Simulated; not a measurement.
# Lattice dynamics at Γ of ZnCdS2 (P3m1)

Perturbation theory with PBEsol on the PBEsol cell, ground state and force constants on a 6×6×4 mesh. The values are computed, spin-unpolarised, and not measurements.

It is trigonal, P3m1 (No. 156); conventional cell a = 3.935 Å, c = 6.519 Å, 21.86 Å³ an atom. Around Zn lie 4 S at 2.31–2.38 Å; around Cd lie 4 S at 2.48–2.51 Å; around S lie 3 Zn at 2.38 Å and 1 Cd at 2.51 Å; around S lie 1 Zn at 2.31 Å and 3 Cd at 2.48 Å.

```
CELL_PARAMETERS angstrom
3.93538 0.00000 0.00000
-1.96769 3.40814 0.00000
0.00000 0.00000 6.51946
ATOMIC_POSITIONS crystal
Zn 0.00000 0.00000 0.99917
Cd 0.33333 0.66667 0.50682
S 0.33333 0.66667 0.89185
S 0.00000 0.00000 0.35416
```

Optical modes without the longitudinal term:
```csv
ω (cm⁻¹),degeneracy,"IR intensity, summed over the level ((D/Å)²/amu)"
53,2,0.00
167,1,0.05
244,2,13.08
260,1,8.21
263,2,2.87
324,1,0.66
```

All optical modes at Γ are real, from 53 to 324 cm⁻¹ without the longitudinal term; this says nothing of other wave vectors. With the long-range field the highest mode reaches 337 cm⁻¹. By the program's warning the force constants, and with them frequencies and ε⁰, aren't converged on this mesh. Of the real levels 6 are infrared active, the strongest at 244 cm⁻¹.

ε∞: 6.10 along x and y, 6.36 along z. With the ions relaxed, ε⁰ is 9.3 along x and y, 9.5 along z. Born charges, averaged over directions: Zn +2.03, Cd +2.04, S -2.04 e.

For comparison, on the r2SCAN cell the mean ε∞ is 5.44 with r2SCAN (ground state on 6×6×4; least gap 1.88 eV), 6.01 with PBE (ground state on 6×6×4; least gap 1.39 eV).

The runs are scalar-relativistic, without spin-orbit coupling.

Run times: 8 timed runs behind this took 8.2 s to 4.5 min of wall time each (median 29 s), on 2 threads of Arm Neoverse V2. Among them: PBE relaxation (4 atoms), 8.2 s; PBEsol relaxation (4 atoms), 11 s; PBE band structure (4 atoms), 12 s; r2SCAN single point (4 atoms), 22 s; r2SCAN relaxation (4 atoms), 37 s; PBEsol phonon run, 2.7 min. The times give a sense of scale, and aren't a controlled comparison. The hosts were shared, so the times are rough. The program was a development build.
